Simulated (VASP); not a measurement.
## SnAs: band structure with HF

The system is SnAs.

```
Sn As
1.0
     0.00000    2.85841    2.85841
     2.85841    0.00000    2.85841
     2.85841    2.85841    0.00000
Sn As
1 1
Cartesian
  0.0000 0.0000 0.0000
  2.8584 2.8584 2.8584
```

| Property | Result |
| --- | --- |
| Program | VASP 6.6.1 |
| Task | band structure |
| Functional | HF |
| Potentials or basis | VASP PAW PBE potentials, release 64 (Sn_d, As) |
| Cutoff | 520 eV |
| k mesh | 6 × 6 × 6 |
| Occupations | gaussian, width 0.02 eV |
| Spin | no spin polarisation |
| Grid for exact exchange (PRECFOCK) | Fast |
| Exchange at q = 0 | truncated |
| Further INCAR settings | ALGO = Normal; EDIFF = 1e-07 |

| Quantity | Value |
| --- | --- |
| Pressure | 2.3 GPa |
| Band gap along the path | none (metal or under the smearing width) |

Levels at the corners of the path, in eV from the Fermi level:
| point | band 7 | band 8 | band 9 | band 10 | band 11 | band 12 | band 13 |
| --- | --- | --- | --- | --- | --- | --- | --- |
| Γ | -4.14 | -4.14 | -4.14 | -2.91 | 9.32 | 9.37 | 9.56 |
| X | -10.99 | -9.42 | -7.41 | -7.41 | 5.27 | 12.40 | 12.41 |
| X | -10.99 | -9.42 | -7.41 | -7.41 | 5.27 | 12.40 | 12.40 |
| W | -12.16 | -9.48 | -9.48 | 1.40 | 4.47 | 9.62 | 9.62 |
| W | -12.16 | -9.48 | -9.48 | 1.40 | 4.47 | 9.62 | 9.62 |
| K | -12.57 | -10.33 | -6.36 | -4.09 | 7.71 | 8.54 | 10.37 |
| K | -12.57 | -10.33 | -6.36 | -4.09 | 7.71 | 8.54 | 10.37 |
| Γ | -4.14 | -4.14 | -4.14 | -2.91 | 9.32 | 9.35 | 9.45 |
| Γ | -4.14 | -4.14 | -4.14 | -2.91 | 9.32 | 9.33 | 9.49 |
| L | -14.58 | -3.34 | -3.34 | 3.09 | 3.09 | 3.42 | 5.13 |
| L | -14.58 | -3.34 | -3.34 | 3.09 | 3.09 | 3.42 | 5.13 |
| U | -12.57 | -10.33 | -6.36 | -4.09 | 7.71 | 8.54 | 10.38 |
| U | -12.57 | -10.33 | -6.36 | -4.09 | 7.71 | 8.54 | 10.38 |
| W | -12.16 | -9.48 | -9.48 | 1.40 | 4.47 | 9.62 | 9.62 |
| W | -12.16 | -9.48 | -9.48 | 1.40 | 4.47 | 9.62 | 9.62 |
| L | -14.58 | -3.34 | -3.34 | 3.09 | 3.09 | 3.42 | 5.13 |
| L | -14.58 | -3.34 | -3.34 | 3.09 | 3.09 | 3.42 | 5.13 |
| K | -12.57 | -10.33 | -6.36 | -4.09 | 7.71 | 8.54 | 10.38 |
| U | -12.57 | -10.33 | -6.36 | -4.09 | 7.71 | 8.54 | 10.38 |
| X | -10.99 | -9.42 | -7.41 | -7.41 | 5.27 | 12.40 | 12.43 |

Run time: 79 min on 4 MPI ranks on Intel(R) Xeon(R) Platinum 8259CL CPU @ 2.50GHz (Skylake/Cascade Lake), on a shared host, peak memory 0.27 GiB a rank.

Caveat: the PAW data sets were made with another functional, which shifts forces and pressure a little; spin-orbit coupling is left out, which moves the levels of the heavy elements.
